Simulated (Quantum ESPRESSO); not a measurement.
# Cr (Im-3m) in Quantum ESPRESSO: convergence with wavefunction cutoff

Aim: find how far wavefunction cutoff must go before the results for Cr settle, at PBEsol. This setting moves, with any that are tied to it; all else stays.

All numbers are computed with Quantum ESPRESSO 7.5; they aren't measurements. Logs are shortened: lines on timing, memory, paths and dates and some standing lists are left out, and cuts for length are marked.

## Step 1: Starting point

Symmetry: Im-3m, No. 229, cubic system. Conventional cell: a = 2.969 Å, b = 2.969 Å, c = 2.969 Å, α = 90.00°, β = 90.00°, γ = 90.00°. Cr (site symmetry m-3m) has 8 Cr at 2.57 Å as nearest neighbours.

## Step 2: With wavefunction cutoff 48 Ry

File pw.in:

```
&CONTROL
  calculation = 'scf'
  prefix = 'pwscf'
  outdir = './tmp'
  pseudo_dir = './pseudo'
  tprnfor = .true.
  tstress = .true.
  disk_io = 'nowf'
/
&SYSTEM
  ibrav = 0
  nat = 1
  ntyp = 1
  ecutwfc = 48
  nbnd = 16
  occupations = 'smearing'
  smearing = 'mv'
  degauss = 0.00999582
  nspin = 2
  starting_magnetization(1) = 0.2143
/
&ELECTRONS
  conv_thr = 2d-10
  electron_maxstep = 120
  mixing_beta = 0.3
/
ATOMIC_SPECIES
Cr    51.9961 Cr.upf
CELL_PARAMETERS angstrom
  -1.4844496776    1.4844496776    1.4844496776
   1.4844496776   -1.4844496776    1.4844496776
   1.4844496776    1.4844496776   -1.4844496776
ATOMIC_POSITIONS crystal
Cr     0.0000000000    0.0000000000    0.0000000000
K_POINTS automatic
12 12 12 0 0 0
```

Potentials or basis: PseudoDojo 0.4 SR PBEsol stringent.

On the command line:

```sh
> OMP_NUM_THREADS=1 pw.x -in pw.in > pw.out
```

pw.out:

```text
This program is part of the open-source Quantum ESPRESSO suite
     for quantum simulation of materials; please cite
         "P. Giannozzi et al., J. Phys.:Condens. Matter 21 395502 (2009);
         "P. Giannozzi et al., J. Phys.:Condens. Matter 29 465901 (2017);
         "P. Giannozzi et al., J. Chem. Phys. 152 154105 (2020);
     in publications or presentations arising from this work. More details at

     Message from routine setup:
     using ibrav=0 with symmetry is DISCOURAGED, use correct ibrav instead

     G-vector sticks info
     --------------------
     sticks:   dense  smooth     PW     G-vecs:    dense   smooth      PW
     Sum         341     341    137                 3997     3997    1055

     Using Slab Decomposition

     bravais-lattice index     =            0
     lattice parameter (alat)  =       4.8588  a.u.
     unit-cell volume          =      88.2984 (a.u.)^3
     number of atoms/cell      =            1
     number of atomic types    =            1
     number of electrons       =        14.00
     number of Kohn-Sham states=           16
     kinetic-energy cutoff     =      48.0000  Ry
     charge density cutoff     =     192.0000  Ry
     scf convergence threshold =      2.0E-10
     mixing beta               =       0.3000
     number of iterations used =            8  plain     mixing
     Exchange-correlation= PBESOL
                           (   1   4  10   8   0   0   0)

     celldm(1)=   4.858755  celldm(2)=   0.000000  celldm(3)=   0.000000
     celldm(4)=   0.000000  celldm(5)=   0.000000  celldm(6)=   0.000000

     crystal axes: (cart. coord. in units of alat)
               a(1) = (  -0.577350   0.577350   0.577350 )
               a(2) = (   0.577350  -0.577350   0.577350 )
               a(3) = (   0.577350   0.577350  -0.577350 )

     reciprocal axes: (cart. coord. in units 2 pi/alat)
               b(1) = ( -0.000000  0.866025  0.866025 )
               b(2) = (  0.866025 -0.000000  0.866025 )
               b(3) = (  0.866025  0.866025  0.000000 )

     PseudoPot. # 1 for Cr read from file:
     Cr.upf
     Pseudo is Norm-conserving + core correction, Zval = 14.0
     Generated using ONCVPSP code by D. R. Hamann
     Using radial grid of 1638 points,  6 beta functions with:
                l(1) =   0
                l(2) =   0
                l(3) =   1
                l(4) =   1
                l(5) =   2
                l(6) =   2

     atomic species   valence    mass     pseudopotential
     Cr               14.00    51.99610     Cr( 1.00)

     Starting magnetic structure
     atomic species   magnetization
     Cr              0.214

     48 Sym. Ops., with inversion, found

   Cartesian axes

     site n.     atom                  positions (alat units)
         1        Cr     tau(   1) = (   0.0000000   0.0000000   0.0000000  )

     number of k points=    72  Marzari-Vanderbilt smearing, width (Ry)=  0.0100
                       cart. coord. in units 2pi/alat
        k(    1) = (   0.0000000   0.0000000   0.0000000), wk =   0.0005787
        k(    2) = (   0.0721688   0.0721688   0.0000000), wk =   0.0069444
        k(    3) = (   0.1443376   0.1443376   0.0000000), wk =   0.0069444
        k(    4) = (   0.2165064   0.2165064   0.0000000), wk =   0.0069444
        k(    5) = (   0.2886751   0.2886751   0.0000000), wk =   0.0069444
        k(    6) = (   0.3608439   0.3608439   0.0000000), wk =   0.0069444
[... 64 lines left out ...]
        k(   71) = (  -0.8660254  -0.0721688  -0.0721688), wk =   0.0069444
        k(   72) = (  -0.8660254  -0.8660254  -0.8660254), wk =   0.0005787

     Dense  grid:     3997 G-vectors     FFT dimensions: (  24,  24,  24)

     Check: negative core charge=   -0.000002
     Generating pointlists ...
     new r_m :   0.4125 (alat units)  2.0042 (a.u.) for type    1

     Initial potential from superposition of free atoms

     starting charge      13.9987, renormalised to      14.0000
     Starting wfcs are   10 randomized atomic wfcs +    6 random wfcs

     Self-consistent Calculation

     iteration #  1     ecut=    48.00 Ry     beta= 0.30
     Davidson diagonalization with overlap
     ethr =  1.00E-02,  avg # of iterations =  5.4

     total energy              =    -180.73441165 Ry
     estimated scf accuracy    <       1.46542133 Ry

     total magnetization       =     0.50 Bohr mag/cell
     absolute magnetization    =     0.52 Bohr mag/cell

     iteration #  2     ecut=    48.00 Ry     beta= 0.30
     Davidson diagonalization with overlap
     ethr =  1.00E-02,  avg # of iterations =  1.0

     total energy              =    -180.83165878 Ry
     estimated scf accuracy    <       0.19429795 Ry

     total magnetization       =     0.47 Bohr mag/cell
     absolute magnetization    =     0.52 Bohr mag/cell

     iteration #  3     ecut=    48.00 Ry     beta= 0.30
     Davidson diagonalization with overlap
     ethr =  1.39E-03,  avg # of iterations =  1.4

     total energy              =    -180.88646270 Ry
     estimated scf accuracy    <       0.03381443 Ry

     total magnetization       =     0.28 Bohr mag/cell
     absolute magnetization    =     0.35 Bohr mag/cell

     iteration #  4     ecut=    48.00 Ry     beta= 0.30
     Davidson diagonalization with overlap
     ethr =  2.42E-04,  avg # of iterations =  1.5

     total energy              =    -180.88695744 Ry
     estimated scf accuracy    <       0.02973133 Ry

     total magnetization       =    -0.01 Bohr mag/cell
     absolute magnetization    =     0.03 Bohr mag/cell

     iteration #  5     ecut=    48.00 Ry     beta= 0.30
     Davidson diagonalization with overlap
     ethr =  2.12E-04,  avg # of iterations =  1.5

     total energy              =    -180.89558480 Ry
     estimated scf accuracy    <       0.00232906 Ry
[... 58 lines left out ...]
     total energy              =    -180.89640375 Ry
     estimated scf accuracy    <          2.1E-09 Ry

     total magnetization       =    -0.00 Bohr mag/cell
     absolute magnetization    =     0.00 Bohr mag/cell

     iteration # 12     ecut=    48.00 Ry     beta= 0.30
     Davidson diagonalization with overlap
     ethr =  1.47E-11,  avg # of iterations =  2.0

     total energy              =    -180.89640375 Ry
     estimated scf accuracy    <          3.7E-09 Ry

     total magnetization       =    -0.00 Bohr mag/cell
     absolute magnetization    =     0.00 Bohr mag/cell

     iteration # 13     ecut=    48.00 Ry     beta= 0.30
     Davidson diagonalization with overlap
     ethr =  1.47E-11,  avg # of iterations =  1.2

     total energy              =    -180.89640375 Ry
     estimated scf accuracy    <          2.3E-10 Ry

     total magnetization       =    -0.00 Bohr mag/cell
     absolute magnetization    =     0.00 Bohr mag/cell

     iteration # 14     ecut=    48.00 Ry     beta= 0.30
     Davidson diagonalization with overlap
     ethr =  1.66E-12,  avg # of iterations =  1.0

     Magnetic moment per site  (integrated on atomic sphere of radius R)
     atom   1 (R=0.412)  charge= 12.1438  magn= -0.0000

     End of self-consistent calculation

     Number of k-points >= 100: set verbosity='high' to print the bands.

     the Fermi energy is    17.5189 ev

!    total energy              =    -180.89640375 Ry
     estimated scf accuracy    <          2.4E-11 Ry
     smearing contrib. (-TS)   =      -0.00006764 Ry
     internal energy E=F+TS    =    -180.89633611 Ry

     The total energy is F=E-TS. E is the sum of the following terms:
     one-electron contribution =     -59.45872131 Ry
     hartree contribution      =      35.70347184 Ry
     xc contribution           =     -30.00417873 Ry
     ewald contribution        =    -127.13690792 Ry

     total magnetization       =    -0.00 Bohr mag/cell
     absolute magnetization    =     0.00 Bohr mag/cell

     convergence has been achieved in  14 iterations

     Forces acting on atoms (cartesian axes, Ry/au):

     atom    1 type  1   force =     0.00000000    0.00000000    0.00000000

     Total force =     0.000000     Total SCF correction =     0.000000

     Computing stress (Cartesian axis) and pressure

          total   stress  (Ry/bohr**3)                   (kbar)     P=    -4884.28
  -0.03320267   0.00000000   0.00000000        -4884.28        0.00        0.00
   0.00000000  -0.03320267   0.00000000            0.00    -4884.28        0.00
   0.00000000   0.00000000  -0.03320267            0.00        0.00    -4884.28

=------------------------------------------------------------------------------=
   JOB DONE.
=------------------------------------------------------------------------------=
```

Run time: 25 s. Hardware: 1 thread of Arm Neoverse V1, shared host; peak memory 0.05 GiB.

What came out:

* Free energy: -2461.2210 eV
* Pressure: -488.4 GPa
* Band gap on the k mesh: none (metal or under the smearing width)
* Net moment: 0.00 μB per cell
* Absolute moment: 0.00 μB per cell
* Valence electrons inside the program's atomic spheres: Cr 12.14

## Step 3: With wavefunction cutoff 60 Ry

Changes to pw.in since step 2:

```diff
@@ -13,3 +13,3 @@
   ntyp = 1
-  ecutwfc = 48
+  ecutwfc = 60
   nbnd = 16
```

Potentials or basis: PseudoDojo 0.4 SR PBEsol stringent.

On the command line:

```sh
> OMP_NUM_THREADS=1 pw.x -in pw.in > pw.out
```

Run time: 33 s. Hardware: 1 thread of Arm Neoverse V1, shared host; peak memory 0.05 GiB.

What came out:

```yaml
Free_energy: -2470.4170 eV
Pressure: -293.1 GPa
Band_gap_on_the_k_mesh: none (metal or under the smearing width)
Net_moment: 0.00 μB per cell
Absolute_moment: 0.00 μB per cell
Valence_electrons_inside_the_program's_atomic_spheres: Cr 12.24
```

## Step 4: With wavefunction cutoff 72 Ry

Changes to pw.in since step 3:

```diff
@@ -13,3 +13,3 @@
   ntyp = 1
-  ecutwfc = 60
+  ecutwfc = 72
   nbnd = 16
```

On the command line:

```sh
> OMP_NUM_THREADS=1 pw.x -in pw.in > pw.out
```

Wall time 50 s (1 thread of Arm Neoverse V1, shared host); peak memory 0.06 GiB.

What came out:

```yaml
Free_energy: -2474.6395 eV
Pressure: -148.8 GPa
Band_gap_on_the_k_mesh: none (metal or under the smearing width)
Net_moment: 0.00 μB per cell
Absolute_moment: 0.00 μB per cell
Valence_electrons_inside_the_program's_atomic_spheres: Cr 12.28
```

## Step 5: With wavefunction cutoff 84 Ry

Changes to pw.in since step 4:

```diff
@@ -13,3 +13,3 @@
   ntyp = 1
-  ecutwfc = 72
+  ecutwfc = 84
   nbnd = 16
```

On the command line:

```sh
> OMP_NUM_THREADS=1 pw.x -in pw.in > pw.out
```

Run time: 50 s. Hardware: 1 thread of Arm Neoverse V1, shared host; peak memory 0.08 GiB.

Results:

```yaml
Free_energy: -2475.9926 eV
Pressure: -75.4 GPa
Band_gap_on_the_k_mesh: none (metal or under the smearing width)
Net_moment: 0.00 μB per cell
Absolute_moment: 0.00 μB per cell
Valence_electrons_inside_the_program's_atomic_spheres: Cr 12.30
```

## Step 6: With wavefunction cutoff 96 Ry

Changes to pw.in since step 5:

```diff
@@ -13,3 +13,3 @@
   ntyp = 1
-  ecutwfc = 84
+  ecutwfc = 96
   nbnd = 16
```

Potentials or basis: PseudoDojo 0.4 SR PBEsol stringent.

On the command line:

```sh
> OMP_NUM_THREADS=1 pw.x -in pw.in > pw.out
```

Wall time 43 s (1 thread of Arm Neoverse V1, shared host); peak memory 0.09 GiB.

It converged, with:

| Quantity | Value |
| --- | --- |
| Free energy | -2476.3920 eV |
| Pressure | -43.0 GPa |
| Band gap on the k mesh | none (metal or under the smearing width) |
| Net moment | 0.00 μB per cell |
| Absolute moment | 0.00 μB per cell |
| Valence electrons inside the program's atomic spheres | Cr 12.30 |

## Step 7: With wavefunction cutoff 108 Ry

Changes to pw.in since step 6:

```diff
@@ -13,3 +13,3 @@
   ntyp = 1
-  ecutwfc = 96
+  ecutwfc = 108
   nbnd = 16
```

On the command line:

```sh
> OMP_NUM_THREADS=1 pw.x -in pw.in > pw.out
```

It took 87 s on 1 thread of Arm Neoverse V1, shared host; peak memory 0.11 GiB.

The run converged. Its results:

```yaml
Free_energy: -2476.4646 eV
Pressure: -34.4 GPa
Band_gap_on_the_k_mesh: none (metal or under the smearing width)
Net_moment: 0.00 μB per cell
Absolute_moment: 0.00 μB per cell
Valence_electrons_inside_the_program's_atomic_spheres: Cr 12.30
```

## Step 8: With wavefunction cutoff 120 Ry

Changes to pw.in since step 7:

```diff
@@ -13,3 +13,3 @@
   ntyp = 1
-  ecutwfc = 108
+  ecutwfc = 120
   nbnd = 16
```

On the command line:

```sh
> OMP_NUM_THREADS=1 pw.x -in pw.in > pw.out
```

Run time: 90 s. Hardware: 1 thread of Arm Neoverse V1, shared host; peak memory 0.12 GiB.

The run converged. Its results:

| Property | Result |
| --- | --- |
| Free energy | -2476.4740 eV |
| Pressure | -32.7 GPa |
| Band gap on the k mesh | none (metal or under the smearing width) |
| Net moment | 0.00 μB per cell |
| Absolute moment | 0.00 μB per cell |
| Valence electrons inside the program's atomic spheres | Cr 12.30 |

## Step 9: With wavefunction cutoff 144 Ry

Changes to pw.in since step 8:

```diff
@@ -13,3 +13,3 @@
   ntyp = 1
-  ecutwfc = 120
+  ecutwfc = 144
   nbnd = 16
```

Potentials or basis: PseudoDojo 0.4 SR PBEsol stringent.

On the command line:

```sh
> OMP_NUM_THREADS=1 pw.x -in pw.in > pw.out
```

Wall time 1.9 min (1 thread of Arm Neoverse V1, shared host); peak memory 0.15 GiB.

The run converged. Its results:

| Quantity | Value |
| --- | --- |
| Free energy | -2476.4746 eV |
| Pressure | -32.6 GPa |
| Band gap on the k mesh | none (metal or under the smearing width) |
| Net moment | 0.00 μB per cell |
| Absolute moment | 0.00 μB per cell |
| Valence electrons inside the program's atomic spheres | Cr 12.30 |

## Step 10: With wavefunction cutoff 180 Ry

Changes to pw.in since step 9:

```diff
@@ -13,3 +13,3 @@
   ntyp = 1
-  ecutwfc = 144
+  ecutwfc = 180
   nbnd = 16
```

On the command line:

```sh
> OMP_NUM_THREADS=1 pw.x -in pw.in > pw.out
```

It took 3.1 min on 1 thread of Arm Neoverse V1, shared host; peak memory 0.2 GiB.

Results (log left out):

```yaml
Free_energy: -2476.4749 eV
Pressure: -32.6 GPa
Band_gap_on_the_k_mesh: none (metal or under the smearing width)
Net_moment: 0.00 μB per cell
Absolute_moment: 0.00 μB per cell
Valence_electrons_inside_the_program's_atomic_spheres: Cr 12.30
```

## Step 11: The series at a glance

```
wavefunction cutoff  energy less the tightest run, at zero smearing (meV/atom)  pressure (GPa)  SCF cycles  CPU time (s)  peak memory (GiB)
              48 Ry                                                   15253.96         -488.43          14            25               0.05
              60 Ry                                                    6057.89         -293.06          17            33               0.05
              72 Ry                                                    1835.37         -148.77          16            50               0.06
              84 Ry                                                     482.31          -75.40          15            50               0.08
              96 Ry                                                      82.91          -43.00          15            43               0.09
             108 Ry                                                      10.31          -34.43          15            87               0.11
             120 Ry                                                       0.90          -32.73          15            90               0.12
             144 Ry                                                       0.32          -32.61          15           110               0.15
             180 Ry                                                       0.00          -32.60          15           190                0.2
```

Against the tightest run, the energy stays within 1 meV/atom from 120 Ry on; the pressure stays within 0.1 GPa from 144 Ry on. The tightest run that finished is the yardstick and may itself not be fully converged.

Caveats: the starting moments collapsed, and a magnetic state may lie lower; the pressure on the cell as given is tens of GPa.
